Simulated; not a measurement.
A plane-wave DFT run (scalar-relativistic PAW potentials unless the input names others): input and command.

```yaml
crystal:
  lattice:
    - [4.2977998338, 0.0, 0.0]
    - [0.0, 4.2977998338, 0.0]
    - [0.0, 0.0, 14.4407146065]
  atoms:
    - { symbol: I, position: [0.0, 0.0, 0.0901624012] }
    - { symbol: Cu, position: [0.0, 0.5, 0.1794628437] }
    - { symbol: I, position: [0.5, 0.5, 0.3011481758] }
    - { symbol: Cu, position: [0.5, 0.0, 0.3900178642] }
    - { symbol: Cu, position: [0.0, 0.0, 0.4849821358] }
    - { symbol: I, position: [0.0, 0.5, 0.5738518242] }
    - { symbol: Cu, position: [0.5, 0.5, 0.6955371563] }
    - { symbol: I, position: [0.5, 0.0, 0.7848375988] }
basis:
  ecutwfc: 420
kpoints:
  mp_grid: { grid: [6, 6, 3] }
hamiltonian:
  xc: pbe
scf:
  occupations: { method: gaussian, width: 0.05 }
  max_iter: 5
output:
  forces: true
  eigenvalues: true
  stress: true
```

```bash
dft run input.yaml --threads 2 --pin off --max-ram 5120MiB --backend cpu --events-out ev --progress --plain --runs-dir out
```

Abridged log:
```
Pseudopotentials: kind: paw
Pseudopotential: I, paw, valence charge 17, recommended cutoff 420 eV (normal)
Pseudopotential: Cu, paw, valence charge 19, recommended cutoff 420 eV (normal)
Functional definition: PBE
Crystal: 8 atoms, lattice volume = 266.736 Å³
Basis set: ecut = 420 eV, 5153 PW (Γ), exchange–correlation on 60×60×200 points (8 copies of the dense FFT grid, shifted against one another)
Bands: 87, of which v1, the nominal top of the filled ones, is band 72 counted from 1 (71 counted from 0)
Symmetry: 8 space group operations
Space group: Pmma (ITA 51), of the structure as read, at distance tolerance 6.4e-5 Å
k-points: 32 of 108
Initial density: superposition of atomic densities (neutral atoms: chi_scale 0, normalization atom), corrected by the library's trained network
Initial wavefunctions: pseudopotential atomic-orbital guess
Functional: x = pbe(κ = 0.804, μ = 0.21951497), c = pbe(β = 0.06672455)
SCF iter   1: F=—  HF=-56551.914375 eV  |F-HF|=—  |Δ(HF+E_count)|=         —  Δρ=5.73e-3  dr2=3.24e-1  ethr=1.77e-3  ⟨swp⟩=6.5  Hψ=11220  notcnv=0  defer=147
SCF iter   2: F=—  HF=-56551.918304 eV  |F-HF|=—  |Δ(HF+E_count)|=   3.93e-3  Δρ=1.17e-2  dr2=4.23e-1  ethr=2.25e-4  ⟨swp⟩=2.5  Hψ=3911  notcnv=0  defer=273
SCF iter   3: F=—  HF=-56551.886610 eV  |F-HF|=—  |Δ(HF+E_count)|=   3.17e-2  Δρ=4.00e-3  dr2=3.07e-2  ethr=2.25e-4  ⟨swp⟩=9.9  Hψ=19385  notcnv=0
SCF iter   4: F=—  HF=-56551.884467 eV  |F-HF|=—  |Δ(HF+E_count)|=   2.14e-3  Δρ=2.37e-3  dr2=2.23e-2  ethr=2.13e-5  ⟨swp⟩=6.3  Hψ=14780  notcnv=0
SCF iter   5: F=—  HF=-56551.883439 eV  |F-HF|=—  |Δ(HF+E_count)|=   1.03e-3  Δρ=1.79e-3  dr2=7.41e-3  ethr=1.55e-5  ⟨swp⟩=6.0  Hψ=14558  notcnv=0
```

Find the fault.

The fault is too few SCF iterations (scf.max_iter: not typed → 5, the first being the value of the sound run). Setting it back cures it. The log, from which this was withheld above, says: «Error: did not converge after 5 iterations: dr2 = 7.41e-3 (threshold 1.00e-7), under the density mixer `msr1`, which `scf.mixing.algorithm: auto` chose by the deck's other keys (type `scf.mixing.algorithm: msr1` to keep it); raise `scf.max_iter`, which need not help a stalled SCF, or adjust the mixing (`scf.mixing`) or, under a smearing, its width (`scf.occupations.width` …» The run stopped without converging. A reference run on usual settings, whose relaxation ended at this geometry, converged, and the end of its own relaxation has pressure 0.39 GPa, largest force 0.002 eV/Å, no gap on the mesh.

The run took 25 s on 2 threads of Arm Neoverse V1 (shared host), peak memory 0.84 GiB.